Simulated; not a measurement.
# NaHg2 (P6/mmm): band structure with r2SCAN

Aim: the band structure of NaHg2 with r2SCAN.

Everything below comes from runs of the program. Logs are shortened: lines on timing, memory, paths and dates and some standing lists are left out, and cuts for length are marked.

### Step 1. The structure

Symmetry: P6/mmm, No. 191, hexagonal system. Conventional cell: a = 5.029 Å, b = 5.029 Å, c = 3.230 Å, α = 90.00°, β = 90.00°, γ = 120.00°. Around Hg (site symmetry -6m2) lie 5 Hg at 2.90 to 3.23 Å and 6 Na at 3.32 Å. Around Na (site symmetry 6/mmm) lie 2 Na at 3.23 Å and 12 Hg at 3.32 Å.

### Step 2. Band structure, r2SCAN, spin-orbit coupling, no magnetisation

input.yaml

```yaml
crystal:
  lattice:
    - [5.029, 0.0, 0.0]
    - [-2.5145, 4.3552417556, 0.0]
    - [0.0, 0.0, 3.2304]
  atoms:
    - { symbol: Hg, position: [0.6666666667, 0.3333333333, 0.5] }
    - { symbol: Hg, position: [0.3333333333, 0.6666666667, 0.5] }
    - { symbol: Na, position: [0.0, 0.0, 0.0] }
hamiltonian:
  xc: r2scan
  pseudopotentials: { kind: paw_fr }
magnetization:
  noncollinear: true
  spin_orbit: true
kpoints:
  mp_grid: { grid: [5, 5, 6] }
  band_path:
    path:
      - [[0.0, 0.0, 0.0], [0.5, 0.0, 0.0], [0.3333333333, 0.3333333333, 0.0], [0.0, 0.0, 0.0], [0.0, 0.0, 0.5], [0.5, 0.0, 0.5], [0.3333333333, 0.3333333333, 0.5], [0.0, 0.0, 0.5]]
      - [[0.5, 0.0, 0.5], [0.5, 0.0, 0.0]]
      - [[0.3333333333, 0.3333333333, 0.0], [0.3333333333, 0.3333333333, 0.5]]
    npoints: 14
scf:
  occupations: { method: fermi_dirac, width: 0.05 }
  n_extra_bands: 7
output:
  forces: true
  stress: true
  eigenvalues: true
  fatbands: true
  write_density: true
  write_potential: true
  elf: true
  volumetric_format: npy
```

Potentials or basis: built-in PAW.

The run is started by

```bash
$ dft run input.yaml --threads 2 --pin off --max-ram 5632MiB --backend cpu --events-out ev --progress --plain --runs-dir out
```

The log of the run:

```text
Warning: RAYON_NUM_THREADS=2 ignored (pool sized by the plan → 2); use --threads N
scf.n_extra_bands = 7 over 49 filled bands (N_el = 49.0): the run solves 56 bands
Engine: dft, aarch64-unknown-linux-gnu
Pseudopotentials: kind: paw_fr
Pseudopotential: Hg, paw_fr, valence charge 20, recommended cutoff 500 eV (meta_gga), Hg.paw#standard-fr
Pseudopotential: Na, paw_fr, valence charge 9, recommended cutoff 500 eV (meta_gga), Na.paw#standard-fr
Functional definition: r2SCAN
  parameter k0 = 0.174
  parameter k1 = 0.065
  parameter a1 = 4.9479
  exchange = r2scan_x(k0 = k0, k1 = k1, a1 = a1)
  correlation = r2scan_c
non-collinear run that drives no moment, with spin-orbit: no starting moment large enough to seed its density (crystal.atoms[].spin), no starting occupations that ask for one, no magnetisation constraint and no magnetic field, so the semilocal B_xc is pinned to zero
Crystal: 3 atoms, lattice volume = 70.754 Å³
Basis set: ecut = 500 eV, 1769 PW (Γ), exchange–correlation on 160×160×96 points (64 copies of the dense FFT grid, shifted against one another)
Bands: 56, of which v1, the nominal top of the filled ones, is band 49 counted from 1 (48 counted from 0)
Symmetry: 24 space group operations + 24 with time reversal
Magnetic group: BNS 191.234 (UNI 1464), of the structure as read, at distance tolerance 4.1e-5 Å
k-points: 20 of 150
Projection manifold: j_resolved (fully-relativistic pseudo-atomic orbitals)
Non-local potential: Hg, projectors of the file, l = 0: 3, l = 1: 4, l = 2: 4, l = 3: 2
Non-local potential: Na, projectors of the file, l = 0: 3, l = 1: 4, l = 2: 2
PAW form: soft (Blöchl's): semilocal exchange-correlation on the pseudo side does not see the compensation charge
PAW frozen core: Hg, regenerated for the run's functional (the file was generated under x = pbe(κ = 0.804, μ = 0.2195149727645171), c = pbe(β = 0.06672455060314922))
PAW frozen core: Na, regenerated for the run's functional (the file was generated under x = pbe(κ = 0.804, μ = 0.2195149727645171), c = pbe(β = 0.06672455060314922))
PAW one-centre angular grid: Hg, 590 points (default); XC on 160 Gauss nodes
PAW one-centre angular grid: Na, 302 points (default); XC on 319 of its mesh's 2595 points in the sphere
Initial density: superposition of atomic densities (chi_scale 0.1, normalization cell, long waves kept (reshape's long-wave potential 0.00 eV rms))
Initial wavefunctions: pseudopotential atomic-orbital guess
Functional: x = r2scan, c = r2scan; τ floored in thin density (d = 2e-4 eV/Å³)
SCF iter   1: F=—  HF=-29096.504981 eV  |F-HF|=—  |Δ(HF+E_count)|=         —  Δρ=5.65e-2  dr2=3.12e0  dr2_τ=2.61e-2  dr2_m=0.00e0 (ungated)  ethr=3.10e-3  |M|=0.00e0 ∫|m|=0.00e0 μB  |m|>n=0.0e0 m-floor=0.0e0 τ_xc=0.0e0  β_m=0.30  ⟨swp⟩=7.7  Hψ=2576  notcnv=0
preconditioner: auto → Resta (q_TF=auto, 2.566 Å⁻¹)  ε∞=6.7  [insulator: Δε(μ)=0.226 eV  Ē_g=9.276 eV  σ=0.050 eV  W_gap=0.67  n_scr=26 (ndim 8)  ℏωp=22.1 eV  f_vac=0.000  D(μ)=0.94/eV (n_scr^D=6)  ε∞_Penn≈6.7]
spin=Noncollinear: Resta preconditioning applied to the charge; magnetization (m_x, m_y, m_z) channels mix plain (no charge-response kernel on spin).
SCF iter   2: F=—  HF=-29095.865782 eV  |F-HF|=—  |Δ(HF+E_count)|=   6.39e-1  Δρ=3.63e-2  dr2=1.51e0  dr2_τ=6.09e-3  dr2_m=0.00e0 (ungated)  ethr=3.10e-3  |M|=0.00e0 ∫|m|=0.00e0 μB  |m|>n=0.0e0 m-floor=0.0e0 τ_xc=0.0e0  β_m=0.58  ⟨swp⟩=2.0  Hψ=730  notcnv=0  defer=38
SCF iter   3: F=—  HF=-29095.363722 eV  |F-HF|=—  |Δ(HF+E_count)|=   5.02e-1  Δρ=8.76e-3  dr2=1.03e-1  dr2_τ=6.49e-4  dr2_m=0.00e0 (ungated)  ethr=3.08e-3  |M|=0.00e0 ∫|m|=0.00e0 μB  |m|>n=0.0e0 m-floor=0.0e0 τ_xc=0.0e0  β_m=0.79  ⟨swp⟩=3.0  Hψ=935  notcnv=0  defer=38
SCF iter   4: F=—  HF=-29095.325442 eV  |F-HF|=—  |Δ(HF+E_count)|=   3.83e-2  Δρ=1.90e-3  dr2=4.27e-3  dr2_τ=1.06e-4  dr2_m=0.00e0 (ungated)  ethr=2.10e-4  |M|=0.00e0 ∫|m|=0.00e0 μB  |m|>n=0.0e0 m-floor=0.0e0 τ_xc=0.0e0  β_m=0.89  ⟨swp⟩=3.1  Hψ=821  notcnv=0  defer=34
SCF iter   5: F=—  HF=-29095.325701 eV  |F-HF|=—  |Δ(HF+E_count)|=   2.59e-4  Δρ=7.21e-4  dr2=4.00e-4  dr2_τ=4.76e-6  dr2_m=0.00e0 (ungated)  ethr=8.71e-6  |M|=0.00e0 ∫|m|=0.00e0 μB  |m|>n=0.0e0 m-floor=0.0e0 τ_xc=0.0e0  β_m=0.95  ⟨swp⟩=2.0  Hψ=870  notcnv=0  defer=34
SCF iter   6: F=—  HF=-29095.325875 eV  |F-HF|=—  |Δ(HF+E_count)|=   1.74e-4  Δρ=1.77e-4  dr2=1.17e-5  dr2_τ=2.63e-7  dr2_m=0.00e0 (ungated)  ethr=8.17e-7  |M|=0.00e0 ∫|m|=0.00e0 μB  |m|>n=0.0e0 m-floor=0.0e0 τ_xc=0.0e0  β_m=0.96  ⟨swp⟩=2.0  Hψ=871  notcnv=0  defer=34
SCF iter   7: F=—  HF=-29095.325988 eV  |F-HF|=—  |Δ(HF+E_count)|=   1.13e-4  Δρ=4.01e-5  dr2=9.52e-7  dr2_τ=2.42e-8  dr2_m=0.00e0 (ungated)  ethr=2.39e-8  |M|=0.00e0 ∫|m|=0.00e0 μB  |m|>n=0.0e0 m-floor=0.0e0 τ_xc=0.0e0  β_m=0.98  ⟨swp⟩=2.0  Hψ=885  notcnv=0  defer=34
SCF iter   8: F=-29095.325989 eV  HF=-29095.325989 eV  |F-HF|=3.02e-8  |Δ(HF+E_count)|=   1.50e-6  Δρ=7.09e-6  dr2=2.70e-8  dr2_τ=5.13e-10  dr2_m=0.00e0 (ungated)  ethr=2.04e-10  |M|=0.00e0 ∫|m|=0.00e0 μB  |m|>n=0.0e0 m-floor=0.0e0 τ_xc=0.0e0  ⟨swp⟩=14.2  Hψ=4314  notcnv=0
SCF 1 converged in 8 iterations: F = -29095.325989 eV  dr2 = 2.70e-8
  Residual-converged pass: ⟨swp⟩=4.8  Hψ=1265  notcnv=0  max |occ|·‖R‖ = 6.8e-9 eV (tolerance 1.0e-8 eV)  dr2=2.70e-8  dr2_τ=5.13e-10  dr2_m=0.00e0 (ungated)  dr2_onsite=3.27e-9  max |Δocc| = 5.3e-11
NSCF: frozen V_eff on 129 k-points
SCF converged after 8 iterations
Magnetization: |M| = 0.0000 μB,  M = (+0.0000, +0.0000, +0.0000) μB
Absolute magnetization: 0.0000 μB (∫|m|)
  site 0: m = (+0.0000, +0.0000, +0.0000) μB, |m| = 0.0000 μB  (R = 1.20 Å)
  site 1: m = (+0.0000, +0.0000, +0.0000) μB, |m| = 0.0000 μB  (R = 1.20 Å)
  site 2: m = (+0.0000, +0.0000, +0.0000) μB, |m| = 0.0000 μB  (R = 1.33 Å)
Free energy (F): -29095.325989 eV
Harris-Foulkes:  -29095.325989 eV  (|F-HF|=3.02e-8)
Internal energy: -29095.318907 eV  (E = F + TS)
E sigma→0 (E₀):  -29095.322448 eV
Entropy (-TS):   -0.007083 eV (-2.361 meV/atom)
Fermi energy:    11.187091 eV
--- Per-component energies (eV) ---
  E_band       = -1151.339671
  E_kinetic    = 1330.879391
  E_local      = -6877.351595  (includes V_loc(G=0)·N_el)
  E_nonlocal   = 230.348599
  E_hartree    = 2858.065085
  E_xc         = -455.511530
  E_vxc        = -639.137135  (∫ρ·V_xc dr)
  E_paw        = -20137.963614  (= ΣΔE_a)
  E_vpaw       = -958.081923  (= ΣTr[D̂ρ^β])
  E_aug_tail   = 0.000730  (compensation charges beyond the density's cutoff)
  E_vtau       = 45.875708  (kinetic-family band-sum trace: ∫τ·v_τ [+ j·A + Jᵃ·Aᵃ] dr)
  E_ewald      = -6043.426098
  E_core_change = -0.359875  (= ΣΔE_core)
  E_smearing   = -0.007083  (= −TS)
  E_closure    = -0.000000  (closes the sum)
  Σ components = -29095.325989   (vs F -29095.325989, Δ=0.00e0)
--- Forces (eV/Å), atoms counted from 1 ---
  atom   1  Hg     0.00000000     0.00000000     0.00000000
  atom   2  Hg    -0.00000000    -0.00000000     0.00000000
  atom   3  Na    -0.00000000    -0.00000000     0.00000000
  max |Σ_I F_I| component: 4.63e-17 eV/Å
--- Stress (GPa, compression-positive) ---
       -0.260312      -0.000000       0.000000
        0.000000      -0.260312       0.000000
        0.000000       0.000000      -0.536939
  P = ⅓ Tr σ = -0.3525 GPa (-3.525 kbar)
--- Band table (eV; the first three rows and the last of 20) ---
  k-point 0: bands = ["-106.1893", "-106.1893", "-106.1853", "-106.1853", "-67.4760", "-67.4760", "-67.4611", "-67.4611", "-49.4564", "-49.4564", "-49.4008", "-49.4008", "-49.3848", "-49.3848", "-49.3821", "-49.3821", "-43.9151", "-43.9151", "-14.4452", "-14.4452", "-14.2665", "-14.2665", "-14.2650", "-14.2650", "2.2799", "2.2799", "2.4927", "2.4927", "2.5880", "2.5880", "2.6826", "2.6826", "2.7310", "2.7310", "4.1024", "4.1024", "4.3094", "4.3094", "4.3834", "4.3834", "4.4955", "4.4955", "4.5465", "4.5465", "5.0636", "5.0636", "11.1851", "11.1851", "11.9915", "11.9915", "12.8980", "12.8980", "15.0719", "15.0719", "15.2645", "15.2645"]
  k-point 1: bands = ["-106.1892", "-106.1892", "-106.1852", "-106.1852", "-67.4765", "-67.4765", "-67.4616", "-67.4616", "-49.4558", "-49.4558", "-49.4051", "-49.4051", "-49.3892", "-49.3892", "-49.3816", "-49.3816", "-43.9141", "-43.9141", "-14.4502", "-14.4502", "-14.2764", "-14.2764", "-14.2642", "-14.2642", "2.3239", "2.3239", "2.4990", "2.4990", "2.6249", "2.6249", "2.6698", "2.6698", "3.2371", "3.2371", "4.1217", "4.1217", "4.3735", "4.3735", "4.3881", "4.3881", "4.4566", "4.4566", "4.5434", "4.5434", "4.9533", "4.9533", "11.4514", "11.4514", "12.5269", "12.5269", "13.4903", "13.4903", "15.2187", "15.2187", "15.6660", "15.6660"]
  k-point 2: bands = ["-106.1890", "-106.1890", "-106.1850", "-106.1850", "-67.4776", "-67.4776", "-67.4627", "-67.4627", "-49.4547", "-49.4547", "-49.4137", "-49.4137", "-49.3982", "-49.3982", "-49.3806", "-49.3806", "-43.9121", "-43.9121", "-14.4639", "-14.4639", "-14.2953", "-14.2953", "-14.2597", "-14.2597", "2.3972", "2.3972", "2.5121", "2.5121", "2.5508", "2.5508", "2.6263", "2.6263", "3.9402", "3.9402", "4.1272", "4.1272", "4.1960", "4.1960", "4.5043", "4.5043", "4.7439", "4.7439", "4.9506", "4.9506", "5.3269", "5.3269", "11.7165", "11.7165", "12.4182", "12.4182", "13.7794", "13.7794", "14.9175", "14.9175", "16.6005", "16.6005"]
  k-point 19: bands = ["-106.1873", "-106.1873", "-106.1865", "-106.1865", "-67.4722", "-67.4722", "-67.4691", "-67.4691", "-49.4396", "-49.4396", "-49.4201", "-49.4201", "-49.4069", "-49.4069", "-49.3885", "-49.3885", "-43.9111", "-43.9111", "-14.4725", "-14.4725", "-14.3029", "-14.3029", "-14.2580", "-14.2580", "2.3309", "2.3309", "2.4084", "2.4084", "2.4946", "2.4946", "2.5852", "2.5852", "3.8744", "3.8744", "4.0153", "4.0153", "4.4850", "4.4850", "4.8410", "4.8410", "5.1483", "5.1483", "5.2086", "5.2086", "8.3637", "8.3637", "8.9869", "8.9869", "11.0856", "11.0856", "11.5822", "11.5822", "12.4152", "12.4152", "16.4995", "16.4995"]
```

Wall time 89 s (2 threads of Arm Neoverse V2, shared host); peak memory 1 GiB.

Results:

```
Free energy            : -29095.3260 eV
Pressure               : -0.4 GPa
Band gap on the k mesh : none (metal or under the smearing width)
```

Stress tensor (GPa, compression positive):
```
-0.26  0.00  0.00
 0.00 -0.26  0.00
 0.00  0.00 -0.54
```

Levels at the corners of the path, in eV from the Fermi level:
| point | band 46 | band 47 | band 48 | band 49 | band 50 | band 51 | band 52 | band 53 | band 54 | band 55 |
| --- | --- | --- | --- | --- | --- | --- | --- | --- | --- | --- |
| Γ | -6.12 | 0.00 | 0.00 | 0.80 | 0.80 | 1.71 | 1.71 | 3.88 | 3.88 | 4.08 |
| M | -5.44 | -5.18 | -5.18 | -0.69 | -0.69 | 1.34 | 1.34 | 7.70 | 7.70 | 8.73 |
| K | -5.39 | -5.20 | -5.20 | -2.50 | -2.50 | 4.74 | 4.74 | 5.30 | 5.30 | 6.86 |
| Γ | -6.12 | 0.00 | 0.00 | 0.80 | 0.80 | 1.71 | 1.71 | 3.88 | 3.88 | 4.08 |
| A | -4.06 | -2.16 | -2.16 | 2.87 | 2.87 | 3.09 | 3.09 | 4.77 | 4.77 | 4.86 |
| L | -2.98 | -2.19 | -2.19 | -0.32 | -0.32 | 0.99 | 0.99 | 2.09 | 2.09 | 4.12 |
| H | -2.53 | -2.42 | -2.42 | -0.18 | -0.18 | 0.46 | 0.46 | 0.79 | 0.79 | 5.09 |
| A | -4.06 | -2.16 | -2.16 | 2.87 | 2.87 | 3.09 | 3.09 | 4.77 | 4.77 | 4.86 |
| L | -2.98 | -2.19 | -2.19 | -0.32 | -0.32 | 0.99 | 0.99 | 2.09 | 2.09 | 4.12 |
| M | -5.44 | -5.18 | -5.18 | -0.69 | -0.69 | 1.34 | 1.34 | 7.70 | 7.70 | 8.73 |
| K | -5.39 | -5.20 | -5.20 | -2.50 | -2.50 | 4.74 | 4.74 | 5.30 | 5.30 | 6.86 |
| H | -2.53 | -2.42 | -2.42 | -0.18 | -0.18 | 0.46 | 0.46 | 0.79 | 0.79 | 5.09 |

Caveat: the PAW data sets come from PBE, with cores solved anew for the run's functional, which leaves a small shift of forces and pressure.
